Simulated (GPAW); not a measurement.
Input of a GPAW 26.7.0 run:

The input run.py:

```python
from ase.filters import FrechetCellFilter
from ase.io import write
from ase.optimize import FIRE
from ase.spacegroup import crystal
from gpaw import GPAW, PW, setup_paths

setup_paths.insert(0, '.')

# Zn 2b
# O 2b
atoms = crystal(['Zn', 'O'],
                basis=[[0.6666666667, 0.3333333333, 0.0],
                       [0.3333333333, 0.6666666667, 0.87901]],
                spacegroup=186, setting=1,  # P6_3mc
                cellpar=[3.249308, 3.249308, 5.205709, 90.0, 90.0, 120.0],
                primitive_cell=True)

calc = GPAW(mode=PW(800),
            xc='GGA_X_PW91+GGA_C_PW91',
            kpts={'size': (6, 6, 3), 'gamma': True},
            occupations={'name': 'fermi-dirac', 'width': 0.05},
            nbands=31,
            convergence={'density': 1e-06, 'energy': 1e-06, 'eigenstates': 1e-10},
            maxiter=150,
            txt='gpaw.txt')
atoms.calc = calc
opt = FIRE(FrechetCellFilter(atoms), trajectory='relax.traj', logfile='-')
done = opt.run(fmax=0.05, steps=40)
calc.write('gs.gpw')
write('result.traj', atoms)
print('Converged:', done)
print('Cell:', atoms.cell.cellpar().round(4))
print('Volume:', round(atoms.get_volume(), 4))
print(atoms.get_scaled_positions().round(5))
```

Potentials or basis: PAW data sets generated in the run's folder for this functional, pw.

Launch:

```console
$ gpaw-setup -f GGA_X_PW91+GGA_C_PW91 O Zn
$ OMP_NUM_THREADS=1 python run.py
```

**Question.** Predict the band gap on the k mesh.

**Answer.** 0.77 eV, direct.

**Question.** What does it give for the space group after relaxing (to 0.05 Å)?

**Answer.** P6_3mc (No. 186).

**Question.** Estimate the relaxed cell.

**Answer.** a = 3.273 Å, b = 3.273 Å, c = 5.263 Å, α = 90.00°, β = 90.00°, γ = 120.00°.

**Question.** Estimate the relaxed volume.

**Answer.** 12.21 Å³/atom.

Final structure:
```
Zn O
1.0
     3.27320    0.00000    0.00000
    -1.63660    2.83467    0.00000
     0.00000    0.00000    5.26287
Zn O
2 2
Direct
  0.66667 0.33333 0.99890
  0.33333 0.66667 0.49890
  0.33333 0.66667 0.88011
  0.66667 0.33333 0.38010
```

Caveat: the k mesh is coarse; the real-space grid changes only in steps as the cell moves. A hybrid or GW would open this gap; PW91 tends to underestimate it.

The PW91 cell relaxation behind this (4 atoms in its input) took 2.4 min of wall time on one thread of Intel Xeon Platinum 8375C (Ice Lake). The host was shared, so the time is rough.
